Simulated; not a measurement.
Al2O3, 10 atoms in the cell. It takes space group C2/c (No. 15, monoclinic). Conventional cell: a = 8.867 Å, b = 5.740 Å, c = 5.146 Å, α = 90.00°, β = 115.17°, γ = 90.00°. Al (site symmetry 1) has 5 O at 1.78 to 2.02 Å as nearest neighbours. O (site symmetry 1) is surrounded by 3 Al at 1.78 to 1.89 Å. O (site symmetry 2) is surrounded by 4 Al at 1.88 to 2.02 Å. The cell comes from a database or a generator and needn't be the stable form of this composition.

```yaml
Program: an electronic-structure code
Task: relaxation of cell and atoms
Functional: PBE
Dispersion: D3(BJ)
Potentials_or_basis: built-in PAW
Cutoff: "420 eV (not typed: the program's choice for these potentials)"
k_mesh: 6 × 6 × 6
Occupations: fermi-dirac, width 0.05 eV
Spin: no spin polarisation
```

Potentials or basis: built-in PAW.

The run is started by

```sh
$ dft run input.yaml --threads 4 --pin off --max-ram 11264MiB --backend cpu --events-out ev --progress --plain --runs-dir out
```

Hardware: 4 threads of Arm Neoverse V1 (shared host).

Question: How long does it take, and how much memory?

Answer: Run time: 42 s on 4 threads of Arm Neoverse V1, on a shared host, peak memory 0.56 GiB. Counts: scf iterations 47, plane waves 2297, k points 68, bands 34, ion steps 9.
